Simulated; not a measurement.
## Barrier of one jump, Li in CaS

Level of theory: DFT PBEsol, scalar-relativistic, plane waves, PAW. (420 eV cutoff, 2×2×2 k-mesh, Gaussian smearing of 0.02 eV, no spin polarisation)

In a supercell of 16 host sites with charge +1, interstitial Li hops to an equivalent place, moving 2.82 Å between the relaxed ends. Climbing-image nudged elastic band at fixed cell with images 0 (start) to 6 (end), the path measured over all atoms, converged to 0.05 eV/Å; the order of the saddle wasn't checked, and the small cell leaves errors of about a tenth of an eV.

Command:

```bash
dft run input.yaml --threads 4 --pin off --max-ram 8192MiB --backend cpu --events-out ev --progress --plain --runs-dir out
```

Input:

```yaml
crystal:
  lattice:
    - [5.6331657821, 0.0, 5.6331657821]
    - [0.0, -5.6331657821, 5.6331657821]
    - [5.6331657821, -5.6331657821, 0.0]
  atoms:
    - { symbol: Ca, position: [-0.0013979727, 0.4985592361, 0.4984434079] }
    - { symbol: Ca, position: [-0.0014554833, -0.0024673507, 0.4983794553] }
    - { symbol: Ca, position: [0.4975035899, 0.4985257459, 0.498409172] }
    - { symbol: Ca, position: [0.5071207506, 0.0070793641, 0.4716460684] }
    - { symbol: Ca, position: [-0.0014940655, 0.4984574148, 0.9975170121] }
    - { symbol: Ca, position: [-0.0286891799, 0.0072334622, 1.0071254293] }
    - { symbol: Ca, position: [0.5072316142, 0.4714138772, 1.0070844673] }
    - { symbol: Ca, position: [0.5073924878, 0.0073358796, 1.0072016403] }
    - { symbol: S, position: [0.7500353457, 0.7429665968, 0.2500487523] }
    - { symbol: S, position: [0.7499646543, 0.249979117, 0.2499804519] }
    - { symbol: S, position: [0.2523154117, 0.7523332979, 0.2362509892] }
    - { symbol: S, position: [0.2430337553, 0.250020883, 0.2500195481] }
    - { symbol: S, position: [0.7363215799, 0.7522979169, 0.7522979132] }
    - { symbol: S, position: [0.7500852762, 0.2500991339, 0.7428283953] }
    - { symbol: S, position: [0.2523253602, 0.7523603175, 0.7523755025] }
    - { symbol: S, position: [0.2522842245, 0.2363264218, 0.7523008237] }
    - { symbol: Li, position: [0.3732248737, 0.8733671737, 0.8737235136] }
total_charge: 1
basis:
  ecutwfc: 420
  xc_grid: 2
kpoints:
  mp_grid: { grid: [2, 2, 2], shift: [0.0, 0.0, 0.0] }
hamiltonian:
  xc: pbesol
scf:
  occupations: { method: gaussian, width: 0.02 }
output:
  forces: true
neb:
  images: 5
  f_tol: 0.05
  max_iterations: 70
  order_check: false
  final_atoms:
    - { symbol: Ca, position: [-0.0141538169, 0.5283539316, 0.4928792494] }
    - { symbol: Ca, position: [-0.0142700414, -0.0070844673, 0.4927683858] }
    - { symbol: Ca, position: [0.4944385077, 0.501590828, 0.5024964101] }
    - { symbol: Ca, position: [0.5219300077, -0.0072016403, 0.4926075122] }
    - { symbol: Ca, position: [-0.0043953287, 0.5015565921, 1.0013979727] }
    - { symbol: Ca, position: [-0.0143302883, -0.0071254293, 1.0286891799] }
    - { symbol: Ca, position: [0.4944566213, 0.5016205447, 1.0014554833] }
    - { symbol: Ca, position: [0.4944803614, 0.0024829879, 1.0014940655] }
    - { symbol: S, position: [0.7430506949, 0.7499512477, 0.2499646543] }
    - { symbol: S, position: [0.7430128054, 0.2571716047, 0.2499147238] }
    - { symbol: S, position: [0.2499242232, 0.7500195481, 0.2500353457] }
    - { symbol: S, position: [0.24091741, 0.2477020868, 0.2636784201] }
    - { symbol: S, position: [0.7430741863, 0.7499804519, 0.7569662447] }
    - { symbol: S, position: [0.7570611802, 0.2476244975, 0.7476746398] }
    - { symbol: S, position: [0.2408996988, 0.7637490108, 0.7476845883] }
    - { symbol: S, position: [0.24091147, 0.2476991763, 0.7477157755] }
    - { symbol: Li, position: [0.120315561, 1.1262764864, 0.6267751263] }
```

Course of the band:

```
iteration largest band force (eV/Å) climbing image energies over image 0 (eV)
        1                      1.725            none  0.000 0.531 1.680 2.311 1.688 0.538 0.000
        2                      0.661            none  0.000 0.396 1.240 1.747 1.252 0.405 0.000
        3                      0.208               3  0.000 0.316 1.036 1.433 1.047 0.325 0.000
        4                      0.068               3  0.000 0.314 1.023 1.408 1.027 0.320 0.000
        5                      0.026               3  0.000 0.312 1.020 1.405 1.024 0.318 0.000
```

Final band:

```tsv
image	path (Å)	E − E(0) (eV)	Li x (Å)	Li y (Å)	Li z (Å)	force on Li (eV/Å)
0	0.00	0.000	7.024	-9.842	7.022	0.01
1	0.50	0.312	6.597	-9.845	7.022	1.08
2	1.01	1.020	6.116	-9.852	7.022	1.28
3	1.51	1.405	5.614	-9.858	7.022	0.00
4	2.01	1.024	5.114	-9.865	7.022	1.27
5	2.52	0.318	4.635	-9.871	7.022	1.09
6	3.02	0.000	4.208	-9.875	7.022	0.01
```

Barrier 1.41 eV. Time: 69 s on 4 threads of Intel(R) Xeon(R) Platinum 8488C (Sapphire Rapids), on a shared host, peak memory 1.6 GiB.